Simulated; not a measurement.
**KCaF3: a sublattice moved along a line**

Theory: DFT LDA, scalar-relativistic, plane waves, PAW. Cutoff 420 eV, Γ-centred 6×6×6 k-points, Gaussian smearing of 0.05 eV. No spin polarisation. Energies are free energies at this smearing, counted from the undisturbed cell; pressure is positive in compression.

The starting cell (as given, not relaxed at this level; it stands at -5.3 GPa, and it needn't be the usual structure):

```yaml
crystal:
  lattice:
    - [4.48173, 0.00000, 0.00000]
    - [0.00000, 4.48173, 0.00000]
    - [0.00000, 0.00000, 4.48173]
  atoms:
    - { symbol: K, position: [0.50000, 0.50000, 0.50000] }
    - { symbol: Ca, position: [0.00000, 0.00000, 0.00000] }
    - { symbol: F, position: [0.00000, 0.50000, 0.00000] }
    - { symbol: F, position: [0.00000, 0.00000, 0.50000] }
    - { symbol: F, position: [0.50000, 0.00000, 0.00000] }
```

Every F atom is moved by x along the Cartesian unit vector (0.577, 0.577, 0.577); the cell and all other atoms stay fixed.

```
  x (Å)  ΔE (meV/cell) force along x on the moved atoms (eV/Å) pressure (GPa) gap on the mesh (eV)
-0.1000           26.9                                     0.54            -5.1                  5.81
-0.0500            6.7                                     0.27            -5.3                  5.81
 0.0000            0.0                                     0.00            -5.3                  5.81
 0.0125            0.4                                    -0.07            -5.3                  5.81
 0.0250            1.7                                    -0.13            -5.3                  5.81
 0.0375            3.8                                    -0.20            -5.3                  5.81
 0.0625           10.5                                    -0.34            -5.2                  5.81
 0.0750           15.1                                    -0.40            -5.2                  5.81
 0.0875           20.6                                    -0.47            -5.1                  5.81
```

By symmetry 0.1000 repeats -0.1000, -0.0750 repeats 0.0750, 0.0500 repeats -0.0500, -0.0250 repeats 0.0250 in energy, with the opposite slope along the path.

Many cubic perovskites lower their energy by tilts or polar distortions; a scan of this one displacement doesn't rule them out.

Timing: 9 of the runs behind this (LDA single point; inputs of 5 atoms) took 1.9 to 4.6 s of wall time each (median 4.6 s), on one thread (processor not recorded). The program was a development build.
